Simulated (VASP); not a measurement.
TiZn3:

```
Zn Ti
1.0
     3.88083    0.00000    0.00000
     0.00000    3.88083    0.00000
     0.00000    0.00000    3.88083
Zn Ti
3 1
Direct
  0.50000 0.00000 0.50000
  0.50000 0.50000 0.00000
  0.00000 0.50000 0.50000
  0.00000 0.00000 0.00000
```

The cell comes from a database or a generator and needn't be the stable form of this composition.

Program: VASP 6.6.1. Alike in all runs: task single point; potentials or basis VASP PAW PBE potentials, release 64 (Zn, Ti_sv); no spin polarisation; cell as given; k mesh 5 × 5 × 5; cutoff (eV) 520; smearing fermi-dirac 0.05 eV.

Q: Order these runs on this cell by their pressure, lowest first.
A. level PBE
B. level PBE+U; U Ti d U = 3 eV
C. level PBE+U; U Ti d U = 6 eV

A: A (3.5 GPa), B (5.4 GPa), C (7.2 GPa).

Caveats: U without spin polarisation on a metal has little footing (some runs); the U is typed as a test and isn't derived for this compound (some runs).

Time and hardware: 3 timed runs behind this (inputs of 4 atoms) needed 17 to 24 s of wall time each, on one MPI rank of Intel Xeon Platinum 8375C (Ice Lake). The hosts were shared with other jobs.
